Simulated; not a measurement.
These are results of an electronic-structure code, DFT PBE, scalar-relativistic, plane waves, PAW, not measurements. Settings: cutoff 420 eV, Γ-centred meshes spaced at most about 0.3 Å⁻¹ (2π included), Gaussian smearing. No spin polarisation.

All energies are static (0 K, no zero-point motion).

Two relaxed structures of CaSe:

A.

```xyz
2
Lattice="0.0000 2.9791 2.9791 2.9791 0.0000 2.9791 2.9791 2.9791 0.0000" Properties=species:S:1:pos:R:3 pbc="T T T"
Ca    0.0000    0.0000    0.0000
Se    2.9791    2.9791    2.9791
```

B.

```xyz
4
Lattice="5.0272 0.0000 0.0000 -2.5136 4.3537 0.0000 0.0000 0.0000 5.8959" Properties=species:S:1:pos:R:3 pbc="T T T"
Ca    0.0000    2.9024    4.4219
Ca    2.5136    1.4512    1.4740
Se    0.0000    2.9024    1.4740
Se    2.5136    1.4512    4.4219
```

Problem. Which is lower in energy, and by how much?

Solution. A is lower, by 117 meV/atom. A has the rock salt type, space group Fm-3m (No. 225), 26.4 Å³/atom and a gap of 2.08 eV on its mesh; B has space group P6_3/mmc (No. 194), 32.3 Å³/atom and a gap of 2.48 eV. Counting Se atoms around Ca (those within 1.25 times the shortest such distance or 1.15 times the sum of covalent radii), A has Ca 6 and B has Ca 5. The denser one is the lower, and pressure would at first widen the difference. In A, Ca is surrounded by 6 Se at 2.98 Å; Se is surrounded by 6 Ca at 2.98 Å. In B, Ca is surrounded by 5 Se at 2.90–2.95 Å; Se is surrounded by 5 Ca at 2.90–2.95 Å. Origin: A, reached from a cell as deposited in COD, among other starts; B, invented.

Kohn–Sham gaps at this level usually fall short of measured ones. Cells relaxed within their symmetry can be saddle points.
